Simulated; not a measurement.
YN:

```xyz
2
Lattice="0.0000 2.3717 2.3717 2.3717 0.0000 2.3717 2.3717 2.3717 0.0000" Properties=species:S:1:pos:R:3 pbc="T T T"
Y     0.0000    0.0000    0.0000
N     2.3717    2.3717    2.3717
```

The cell isn't the ideal one: volume scaled by 0.92.

```yaml
Program: an electronic-structure code
Task: relaxation of cell and atoms
Functional: PBE-LYP
Potentials_or_basis: all-electron PAW datasets made for the crystal
k_mesh: 9 × 9 × 9
Occupations: fermi-dirac, width 0.01 eV
Spin: collinear spin, random start
Starting_moments: "[-0.04, 0.0] μB"
```

At the start: volume 13.34 Å³/atom.

Q: Where does the relaxation end?

A: Over 5 steps the energy falls by 139.6 meV/atom and the volume is 15.24 Å³/atom (+14.2 %); space group Fm-3m (No. 225, to 0.05 Å); moment 0.00 μB per cell.

Step by step:
| step | energy change (eV) | largest force (eV/Å) | volume (Å³) |
| --- | --- | --- | --- |
| 1 | 0.0000 | 0.0000 | 26.68 |
| 2 | -0.2776 | 0.0000 | 30.79 |
| 3 | -0.2790 | 0.0000 | 30.54 |
| 4 | -0.2791 | 0.0000 | 30.47 |
| 5 | -0.2792 | 0.0000 | 30.47 |

Final structure:
```
Y N
1.0
     0.00000    2.47916    2.47916
     2.47916    0.00000    2.47916
     2.47916    2.47916    0.00000
Y N
1 1
Cartesian
  0.0000 0.0000 0.0000
  2.4792 2.4792 2.4792
```

Caveat: the program listed the state as in doubt; the starting moments weren't kept.

Timing: the PBE-LYP cell relaxation behind this (2 atoms in its input) took 12 s of wall time on one thread of AMD EPYC 9R45 (Zen 5), with a peak memory of 0.57 GiB. The command was `dft run input.yaml --threads 1 --pin off --max-ram 2560MiB --backend cpu --events-out ev --progress --plain --runs-dir out`. The host was shared, and the program was a development build.
